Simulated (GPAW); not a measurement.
# MnGe (P2_13) in GPAW: single point with LDA

Aim: the single point of MnGe with LDA.

Program: GPAW 26.7.0. These are calculated values, not measurements. Logs are shortened: lines on timing, memory, paths and dates and some standing lists are left out, and cuts for length are marked. The log counts tension as positive stress, the text compression.

**1. The structure**

Symmetry: P2_13, No. 198, cubic system. Conventional cell: a = 4.725 Å, b = 4.725 Å, c = 4.725 Å, α = 90.00°, β = 90.00°, γ = 90.00°. Around Ge (site symmetry 3) lie 7 Mn at 2.41 to 2.65 Å. Mn (site symmetry 3) is surrounded by 7 Ge at 2.41 to 2.65 Å.

The cell is a database's computed one.

**2. Single point, LDA, collinear spin, ferromagnetic start**

The input, run.py:

```python
from ase import Atoms
from ase.dft.bandgap import bandgap
from ase.io import write
from ase.units import GPa
from gpaw import GPAW, PW

atoms = Atoms(['Ge', 'Ge', 'Ge', 'Ge', 'Mn', 'Mn', 'Mn', 'Mn'],
              cell=[[4.72500306, 0.0, 0.0],
                    [0.0, 4.72500306, 0.0],
                    [0.0, 0.0, 4.72500306]],
              scaled_positions=[[0.15763663, 0.15763663, 0.15763663],
                                [0.65763663, 0.34236337, 0.84236337],
                                [0.84236337, 0.65763663, 0.34236337],
                                [0.34236337, 0.84236337, 0.65763663],
                                [0.86288818, 0.86288818, 0.86288818],
                                [0.36288818, 0.63711182, 0.13711182],
                                [0.13711182, 0.36288818, 0.63711182],
                                [0.63711182, 0.13711182, 0.36288818]],
              pbc=True)
atoms.set_initial_magnetic_moments([0.0, 0.0, 0.0, 0.0, 5.0, 5.0, 5.0, 5.0])

calc = GPAW(mode=PW(450),
            xc='LDA',
            kpts={'size': (4, 4, 4), 'gamma': True},
            occupations={'name': 'fermi-dirac', 'width': 0.05},
            nbands=66,
            maxiter=120,
            txt='gpaw.txt')
atoms.calc = calc
energy = atoms.get_potential_energy()
forces = atoms.get_forces()
stress = atoms.get_stress()
calc.write('gs.gpw')
write('result.traj', atoms)
print(f'Energy: {energy:.6f} eV')
print('Forces (eV/A):')
print(forces.round(4))
print('Stress (GPa):', (stress / GPa).round(3))
print('Moments:', calc.get_magnetic_moments().round(3))
print('Fermi level:', round(calc.get_fermi_level(), 4), 'eV')
print(f'Gap: {bandgap(calc)[0]:.4f} eV, direct: {bandgap(calc, direct=True)[0]:.4f} eV')
```

Potentials or basis: the program's PAW data sets (release 1.2.1) made for this functional, pw.

Run with:

```bash
$ OMP_NUM_THREADS=1 python run.py
```

gpaw.txt:

```text
__  _  _
 | _ |_)|_||  |
 |__||  | ||/\| - 26.7.0

Input parameters:
  mode=PW(ecut=450.00000000000006),
  kpts=MonkhorstPack(size=(4, 4, 4), gamma=True),
  maxiter=120,
  nbands=66,
  occupations=Occupations(name='fermi-dirac', width=0.05),
  xc=XC(name='LDA')

Diagonalizing LCAO Hamiltonian
Converting LCAO to pw mode
    .-----------.
   /|         Mn|
  / |           |
 *  |   GeGe    |
 |  Mn          |
 |  |        Ge |
 |  .--MnMn-----.
 | /           /
 |/Ge         /
 *-----------*

Atoms  # Å, Bohr magnetons
|   | symbol |        x |        y |        z |    initial magnetic moments |
|---|--------|----------|----------|----------|-----------------------------|
| 0 |     Ge | 0.744834 | 0.744834 | 0.744834 | ( 0.0000,  0.0000,  0.0000) |
| 1 |     Ge | 3.107335 | 1.617668 | 3.980170 | ( 0.0000,  0.0000,  0.0000) |
| 2 |     Ge | 3.980170 | 3.107335 | 1.617668 | ( 0.0000,  0.0000,  0.0000) |
| 3 |     Ge | 1.617668 | 3.980170 | 3.107335 | ( 0.0000,  0.0000,  0.0000) |
| 4 |     Mn | 4.077149 | 4.077149 | 4.077149 | ( 0.0000,  0.0000,  5.0000) |
| 5 |     Mn | 1.714648 | 3.010355 | 0.647854 | ( 0.0000,  0.0000,  5.0000) |
| 6 |     Mn | 0.647854 | 1.714648 | 3.010355 | ( 0.0000,  0.0000,  5.0000) |
| 7 |     Mn | 3.010355 | 0.647854 | 1.714648 | ( 0.0000,  0.0000,  5.0000) |

Unit cell  # Å
| periodic |        x |        y |        z |  lengths |    angles |
|----------|----------|----------|----------|----------|-----------|
|      yes | 4.725003 | 0.000000 | 0.000000 | 4.725003 | 90.000000 |
|      yes | 0.000000 | 4.725003 | 0.000000 | 4.725003 | 90.000000 |
|      yes | 0.000000 | 0.000000 | 4.725003 | 4.725003 | 90.000000 |

Number of symmetries: 3
Symmetry operations  # r_c * U_cc + t_c -> r_c
|   | kind |            matrix            |
|---|------|------------------------------|
| 0 |  E   |  1, 0, 0,  0, 1, 0,  0, 0, 1 |
| 1 |  C3  |  0, 1, 0,  0, 0, 1,  1, 0, 0 |
| 2 |  C3  |  0, 0, 1,  1, 0, 0,  0, 1, 0 |

BZ-sampling:
  Number of BZ points: 64
  Number of IBZ points: 14

  Monkhorst-Pack size: [4, 4, 4]
  Monkhorst-Pack shift: [0.125, 0.125, 0.125]

K-points  # in reciprocal-cell coordinates
|     |                                coordinates |     weight |
|-----|--------------------------------------------|------------|
|   0 | (  0.00000000,   0.00000000,   0.00000000) | 0.01562500 |
|   1 | (  0.25000000,   0.00000000,  -0.25000000) | 0.09375000 |
|   2 | (  0.25000000,   0.00000000,   0.00000000) | 0.09375000 |
|   3 | (  0.25000000,   0.25000000,  -0.25000000) | 0.09375000 |
|   4 | (  0.25000000,   0.25000000,   0.00000000) | 0.09375000 |
|   5 | (  0.25000000,   0.25000000,   0.25000000) | 0.03125000 |
|   6 | (  0.50000000,   0.00000000,   0.00000000) | 0.04687500 |
|   7 | (  0.50000000,   0.00000000,   0.25000000) | 0.09375000 |
|   8 | (  0.50000000,   0.25000000,  -0.25000000) | 0.09375000 |
|   9 | (  0.50000000,   0.25000000,   0.00000000) | 0.09375000 |
| ... |                                            |            |
|  13 | (  0.50000000,   0.50000000,   0.50000000) | 0.01562500 |

Plane wave coefficients: 2320
Cutoff: 450.00000000000006 eV

Spin-components: 2 (collinear spins)
Bands:           66
Projectors:      44
Spin-degeneracy: 1
Datatype:        complex128

Parallelization:
  kpt:    1
  domain: 1
  band:   1

Density:
  Valence electrons: 76.0
  Components: 2
  Grid points: [24 24 24]
  Charge: 0.0  # |e|

Potential:
  Grid points: [24 24 24]

species:
  Ge:
    name:    Germanium
    Z:       32.0
    valence: 4
    core:    28
    charge:  0.0  # [|e|]
    compensation charges:
      type: gauss
      rc: 0.32  # [Å]
      lmax: 2
    cutoffs:
      filter: 1.77  # [Å]
      core: 3.42  # [Å]
    projectors
    | kind |    occ | energy [eV] | rcut [Å] |
    |------|--------|-------------|----------|
    |   4s |  2.000 |     -11.940 |    1.005 |
    |   4p |  2.000 |      -4.047 |    1.005 |
    |    s |        |      15.272 |    1.005 |
    |    p |        |      23.164 |    1.005 |
    |    d |        |       0.000 |    1.005 |

    Using partial waves for Ge as LCAO basis

  Mn:
    name:    Manganese
    Z:       25.0
    valence: 15
    core:    10
    charge:  0.0  # [|e|]
    compensation charges:
      type: gauss
      rc: 0.38  # [Å]
      lmax: 2
    cutoffs:
      filter: 2.14  # [Å]
      core: 0.86  # [Å]
    projectors
    | kind |    occ | energy [eV] | rcut [Å] |
    |------|--------|-------------|----------|
    |   3s |  2.000 |     -85.387 |    1.275 |
    |   4s |  2.000 |      -5.282 |    1.275 |
    |   3p |  6.000 |     -54.493 |    1.281 |
    |   4p |  0.000 |      -1.471 |    1.281 |
    |   3d |  5.000 |      -7.009 |    1.138 |
    |    d |        |      20.203 |    1.138 |

    Using partial waves for Mn as LCAO basis

Reference energy: -353893.158753  # eV

eigensolver:
  PPCG
  Converge bands: occupied
  niter=2

density mixing:
  MSR1-Mixer
  Pratt-step length: 0.05
  Maximum mixing coefficient: 0.75
  Old densities: 10
  SVD Regularization: 0.005
  Good broyden scale: 1.0
  Trust region scale: 1.0
  Backstep threshold: 4.0
  History deletion threshold: 6.0
  Fourier metric: weight=20.0, sigma=0.015

occupation numbers:
  Fermi-Dirac:
    width: 0.0500  # eV

poisson solver:
  ecut: 3600.0000000000005  # eV

xc functional:
  name: None

convergence criteria:
- Maximum [total energy] change in last 3 cyles: 0.0005 eV / valence electron
- Maximum integral of absolute [dens]ity change: 0.0001 electrons / valence electron
- Maximum integral of absolute [eigenst]ate change: 4e-08 eV^2 / valence electron
maximum number of iterations: 120

SCF iterations
|iter     | |      energy | eigst |  dens |  magmom |
|---------|-|-------------|-------|-------|---------|
|iter:   1| |  -61.355275 | +0.42 |       | +20.0376|
|iter:   2| |  -61.526051 | -1.50 | -0.77 | +19.5700|
|iter:   3| |  -65.449780 | -1.49 | -0.80 | +13.8946|
|iter:   4| |  -65.318528 | -1.44 | -0.92 |  +8.0122|
|iter:   5| |  -65.190090 | -2.08 | -1.42 |  +8.1528|
|iter:   6| |  -66.144136 | -2.20 | -1.72 |  +7.4470|
|iter:   7| |  -65.206460 | -2.41 | -1.25 |  +6.9934|
|iter:   8| |  -65.210106 | -3.59 | -2.01 |  +6.9033|
|iter:   9| |  -65.212114c| -4.75 | -2.41 |  +7.0524|
|iter:  10| |  -65.212694c| -5.66 | -2.89 |  +7.1271|
|iter:  11| |  -65.212881c| -6.67 | -3.48 |  +7.1486|
|iter:  12| |  -65.213001c| -7.25 | -3.88 |  +7.1623|
|iter:  13| |  -65.213020c| -7.71c| -4.30c|  +7.1647|

Converged in 13 steps
Energy contributions relative to reference atoms: (reference = -353893.158753)

Energy contributions:
  Kinetic:          58.634178
  Coulomb:         -46.527459
  Zero:              0.758554
  External:          0.000000
  Xc:              -78.051359
  Entropy:          -0.053866
  Spinorbit:         0.000000
  ----------------------------
  Free energy:     -65.239953
  Extrapolated:    -65.213020

dipole moment: (0.000596, 0.000596, 0.000596)  # |e|*Ang

Total magnetic moment: (0.000000, 0.000000, 7.164745)

Local magnetic moments
|        x |        y |         z |
|----------|----------|-----------|
| 0.000000 | 0.000000 | -0.061752 |  # Ge   0
| 0.000000 | 0.000000 | -0.061746 |  # Ge   1
| 0.000000 | 0.000000 | -0.061746 |  # Ge   2
| 0.000000 | 0.000000 | -0.061746 |  # Ge   3
| 0.000000 | 0.000000 |  1.851499 |  # Mn   4
| 0.000000 | 0.000000 |  1.853550 |  # Mn   5
| 0.000000 | 0.000000 |  1.853550 |  # Mn   6
| 0.000000 | 0.000000 |  1.853550 |  # Mn   7

Fermi level: 10.042
Eigenvalues  # (at kpt = [0.000, 0.000, 0.000])
| band index |      eig [eV] | occ [0-1] |      eig [eV] | occ [0-1] |
|------------|---------------|-----------|---------------|-----------|
|          0 |       -69.094 |     1.000 |       -67.094 |     1.000 |
|        ... |               |           |               |           |
|         30 |         7.538 |     1.000 |         8.715 |     1.000 |
|         31 |         7.538 |     1.000 |         8.715 |     1.000 |
|         32 |         8.173 |     1.000 |         9.113 |     1.000 |
|         33 |         8.173 |     1.000 |         9.113 |     1.000 |
|         34 |         8.173 |     1.000 |         9.113 |     1.000 |
|         35 |         9.392 |     1.000 |        10.955 |     0.000 |
|         36 |         9.392 |     1.000 |        10.955 |     0.000 |
|         37 |         9.392 |     1.000 |        10.955 |     0.000 |
|         38 |         9.426 |     1.000 |        11.185 |     0.000 |
|         39 |         9.426 |     1.000 |        11.185 |     0.000 |
|         40 |        10.109 |     0.207 |        11.746 |     0.000 |
|         41 |        10.110 |     0.206 |        11.746 |     0.000 |
|         42 |        10.110 |     0.206 |        11.746 |     0.000 |
|         43 |        11.919 |     0.000 |        12.918 |     0.000 |
|         44 |        11.919 |     0.000 |        12.918 |     0.000 |
|        ... |               |           |               |           |
|         65 |        27.923 |     0.000 |        28.175 |     0.000 |

No gap
No difference between direct/indirect transitions

Forces  # eV/Ang
|        x |        y |        z |
|----------|----------|----------|
|  0.00493 |  0.00493 |  0.00493 |  # Ge   0
|  0.00698 | -0.00715 | -0.00505 |  # Ge   1
| -0.00505 |  0.00698 | -0.00715 |  # Ge   2
| -0.00715 | -0.00505 |  0.00698 |  # Ge   3
|  0.10173 |  0.10173 |  0.10173 |  # Mn   4
|  0.09984 | -0.10015 | -0.10119 |  # Mn   5
| -0.10119 |  0.09984 | -0.10015 |  # Mn   6
| -0.10015 | -0.10119 |  0.09984 |  # Mn   7

Stress tensor  # eV/Ang^3
|        x |        y |        z |
|----------|----------|----------|
| 0.063818 | 0.000006 | 0.000006 |
| 0.000006 | 0.063818 | 0.000006 |
| 0.000006 | 0.000006 | 0.063818 |

# Writing to gs.gpw (mode='')
```

Wall time 2.1 min (1 thread of Arm Neoverse V1, shared host); peak memory 0.25 GiB.

What came out:

```yaml
Free_energy: -65.2400 eV
Pressure: -10.2 GPa
Largest_force: 0.176 eV/Å
Band_gap_on_the_k_mesh: none (metal or under the smearing width)
Net_moment: 7.16 μB per cell
Site_moments: Ge -0.06; Mn +1.85 μB
```

Forces on the atoms (eV/Å):
```
Ge   0.005  0.005  0.005
Ge   0.007 -0.007 -0.005
Ge  -0.005  0.007 -0.007
Ge  -0.007 -0.005  0.007
Mn   0.102  0.102  0.102
Mn   0.100 -0.100 -0.101
Mn  -0.101  0.100 -0.100
Mn  -0.100 -0.101  0.100
```

Caveat: the cutoff is short for stress and forces, so pressures can be off by a GPa or more.
